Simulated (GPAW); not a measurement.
Crystal: NbRu.

```
Ru Nb
1.0
     3.00000    0.00000    0.00000
     0.00000    3.00000    0.00000
     0.00000    0.00000    3.38000
Ru Nb
1 1
Direct
  0.50000 0.50000 0.50000
  0.00000 0.00000 0.00000
```

Base run:

```yaml
Program: GPAW 26.7.0
Functional: LDA
Potentials_or_basis: the program's PAW data sets (release 1.2.1) made for this functional
Cutoff: 600 eV
Basis: pw
k_mesh: 9 × 9 × 8
Occupations: gaussian, width 0.02 eV
Spin: no spin polarisation
```

Its results: band gap on the k mesh none (metal or under the smearing width); pressure -1.9 GPa.

**Question.** The run is repeated on the same cell with these changes: functional from LDA to RPBE; occupations from gaussian, width 0.02 eV to gaussian, width 0.1 eV. What comes out?

**Answer.** Band gap on the k mesh none (metal or under the smearing width); pressure 15.9 GPa.

Caveats: so large a pressure means that the cell lies far from this level's equilibrium, or that cutoff or potentials fall short (some runs).

Wall times with 2 atoms in the input: RPBE single point, 40 s; LDA single point, 40 s. They ran on one thread of Arm Neoverse V1. Each time covers all that its run computed. The hosts were shared with other jobs.
